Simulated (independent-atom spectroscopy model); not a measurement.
## Electron backscattering and penetration of NaYbSe₂

Material: NaYbSe₂, density 5.956 g/cm³ (from a cell in the Crystallography Open Database). Simulated by single-scattering Monte Carlo in a thick homogeneous target (6000 tracks per energy, so values carry statistical noise): Dirac partial-wave elastic cross sections of free atoms and continuous slowing down by the Joy-Luo formula, without straggling or secondary electrons. Tracks are followed down to 3 % of the beam energy or 100 eV, whichever is larger.

Input settings:

```yaml
task: "sem"
elements: ["Na", "Yb", "Se"]
counts: [1, 1, 2]
density: 5.956   # g/cm^3
beam_energy: [2, 7, 30]   # keV
tilt: 30   # deg
```

Beam tilt 30° from the normal.

```
beam (keV)  backscatter coefficient  mean exit energy / beam energy  depth holding 99 % of tracks (nm)  median deposition depth (nm)  radius holding 90 % of exits (nm)
         2                     0.39                            0.71                                 52                            14                                 26
         7                     0.42                            0.73                                300                            85                                160
        30                     0.44                            0.75                               3000                           860                               1700
```

Run: 1.2 s of CPU time on 1 thread of Intel(R) Xeon(R) Processor @ 2.60GHz (shared host), peak memory 0.87 GiB.
